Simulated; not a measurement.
Energy landscape near a AlRh structure

All numbers below come from DFT PBEsol, scalar-relativistic, plane waves, PAW.

Settings: cutoff 420 eV, Γ-centred mesh 14×14×14 on the computed 2-atom cell, Gaussian smearing of 0.10 eV; no spin polarisation.

Reference cell:

```xyz
2
Lattice="2.9773 0.0000 0.0000 0.0000 2.9773 0.0000 0.0000 0.0000 2.9773" Properties=species:S:1:pos:R:3 pbc="T T T"
Al    0.0000    0.0000    0.0000
Rh    1.4887    1.4887    1.4887
```

Each variant moves atoms of this cell by the vectors given, if any (Å), and then applies a symmetric strain (tensor components, Cartesian axes). The reference cell isn't relaxed at this level. Energies are per atom at zero smearing, counted from the lowest variant. Pressure is positive in compression.

1. strain (xx yy zz yz xz xy, %) 2.11 2.11 2.11 0.00 0.00 0.00
2. strain (xx yy zz yz xz xy, %) 4.43 4.43 4.43 0.00 0.00 0.00
3. strain (xx yy zz yz xz xy, %) 2.33 2.33 2.33 0.00 0.00 0.00

| result | ΔE (meV/atom) | P (GPa) |
| --- | --- | --- |
| A | 0.0 | -12.41 |
| B | 7.3 | -13.39 |
| C | 104.7 | -21.13 |

Which variant gave which result?

A is 1, B is 3, C is 2. The pressure falls as the cell grows: from the smallest volume to the largest the variants are 1, 3, 2.

Time and hardware: 3 timed runs behind this (PBEsol single point; inputs of 2 atoms) took 3.5 to 4.4 s of wall time each, on one thread (processor not recorded). The program was a development build.
